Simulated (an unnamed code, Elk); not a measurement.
Do two all-electron codes agree on NbIr?

```yaml
crystal:
  lattice:
    - [2.87823, 0.00000, 0.00000]
    - [0.00000, 2.87823, 0.00000]
    - [0.00000, 0.00000, 3.87415]
  atoms:
    - { symbol: Nb, position: [0.50000, 0.50000, 0.50000] }
    - { symbol: Ir, position: [0.00000, 0.00000, 0.00000] }
```

Atom numbers follow the list: Nb1, Ir2.

The cell is the one relaxed in the Materials Project (mp-1359), not relaxed further here; entries there can be hypothetical.

Spin–orbit coupling is left out, though it moves levels of the heavy atoms by tenths of an eV or more.

Levels of theory: DFT, PBE, all-electron LAPW, scalar-relativistic (unnamed code); DFT, PBE, all-electron APW+lo, Dirac cores, scalar-relativistic bands (Elk 11.2.3 with local patches).

For LAPW: a Γ-centred 14×14×11 k mesh, Fermi–Dirac smearing of 0.05 eV, basis error target 0.25 meV/atom, no spin polarisation. Elk uses a Γ-centred 10×10×8 k mesh, Fermi–Dirac smearing of 0.0272 eV, R·Kmax = 8 on the mean sphere radius, lmax = 10.

Levels are in eV from the Fermi level of each run, named by the unnamed code's filling and matched by band index.

Q: Give the gap or its absence and band levels at some symmetry points as each program finds them.

A: Gap: none: bands cross the Fermi level, a metal.
| quantity | unnamed code | Elk | difference |
| --- | --- | --- | --- |
| third level below zero at X (0.000, 0.500, 0.000) | -1.758 | -1.739 | +0.019 |
| highest filled level at X (0.000, 0.500, 0.000) | -1.037 | -1.014 | +0.023 |
| lowest empty level at X (0.000, 0.500, 0.000) | 1.109 | 1.124 | +0.015 |
| third empty level at X (0.000, 0.500, 0.000) | 2.588 | 2.612 | +0.024 |
| third level below zero at Γ (0.000, 0.000, 0.000) | -2.233 | -2.218 | +0.015 |
| highest filled level at Γ (0.000, 0.000, 0.000) | -0.350 | -0.324 | +0.026 |
| lowest empty level at Γ (0.000, 0.000, 0.000) | 1.481 | 1.500 | +0.019 |
| third empty level at Γ (0.000, 0.000, 0.000) | 4.263 | 4.297 | +0.034 |
| third level below zero at R (0.000, 0.500, 0.500) | -2.490 | -2.481 | +0.009 |
| highest filled level at R (0.000, 0.500, 0.500) | -0.405 | -0.394 | +0.011 |
| lowest empty level at R (0.000, 0.500, 0.500) | 0.467 | 0.483 | +0.016 |
| third empty level at R (0.000, 0.500, 0.500) | 1.527 | 1.548 | +0.021 |

Q: How closely do the listed levels (all under 8 eV) agree, and where least?

A: On average within 19 meV; the largest difference is 34 meV, for the third empty level at Γ (0.000, 0.000, 0.000). Mesh, smearing or basis can differ between the runs, so the differences give a measure of numerical error and don't rank the programs.

Wall times with 2 atoms in the input: unnamed code, 99 s on one thread of Arm Neoverse V2. The times give a sense of scale. Some hosts were shared with other jobs. The unnamed code was a development build.
